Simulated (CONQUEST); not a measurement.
Crystal: GaSb.

```xyz
4
Lattice="4.3261 0.0000 0.0000 0.0000 4.3261 0.0000 0.0000 0.0000 6.1180" Properties=species:S:1:pos:R:3 pbc="T T T"
Sb    2.1544    0.0169    4.5615
Sb    4.3175    2.1799    1.5025
Ga    0.0207    4.2983    0.0218
Ga    2.1837    2.1352    3.0808
```

The cell isn't the ideal one: atoms moved at random, drawn with an rms of 0.05 Å.

Base run:

* Program: CONQUEST 1.3
* Functional: PBE
* Potentials or basis: PseudoDojo NC PBE, DZP, multi-site functions of range 12 bohr, grid cutoff 120 Ha
* k mesh: 6 × 6 × 5
* Occupations: fermi-dirac, width 0.05 eV
* Spin: no spin polarisation

Its results: band gap on the k mesh 0.11 eV; pressure 2.8 GPa; largest force 0.628 eV/Å.

Q: After a change of settings the same cell gave: band gap on the k mesh 0.09 eV; pressure 5.1 GPa; largest force 0.745 eV/Å. Which change was it?
A. potentials or basis from PseudoDojo NC PBE, DZP, multi-site functions of range 12 bohr, grid cutoff 120 Ha to PseudoDojo NC PBE, DZP, multi-site functions of range 6.5 bohr, grid cutoff 120 Ha
B. potentials or basis from PseudoDojo NC PBE, DZP, multi-site functions of range 12 bohr, grid cutoff 120 Ha to PseudoDojo NC PBE, DZP, multi-site functions of range 3 bohr, grid cutoff 120 Ha
C. potentials or basis from PseudoDojo NC PBE, DZP, multi-site functions of range 12 bohr, grid cutoff 120 Ha to PseudoDojo NC PBE, DZP, multi-site functions of range 5 bohr, grid cutoff 120 Ha
D. potentials or basis from PseudoDojo NC PBE, DZP, multi-site functions of range 12 bohr, grid cutoff 120 Ha to PseudoDojo NC PBE, DZP, multi-site functions of range 8 bohr, grid cutoff 120 Ha

A: C.

Caveats: multi-site functions contract the basis, which raises the energy a little and makes forces and stress less exact; spin-orbit coupling is left out, which moves the levels of the heavy elements; an odd mesh through Γ misses points on the zone boundary, where band edges often lie; the basis of atomic orbitals isn't converged, which shifts pressures, moduli and gaps.

Timing: 6 timed runs behind this (PBE single point) took 43 to 92 s of wall time each (median 57 s), on one thread of AMD EPYC 9R45 (Zen 5). Launch command: `Conquest`. The hosts were shared with other jobs.
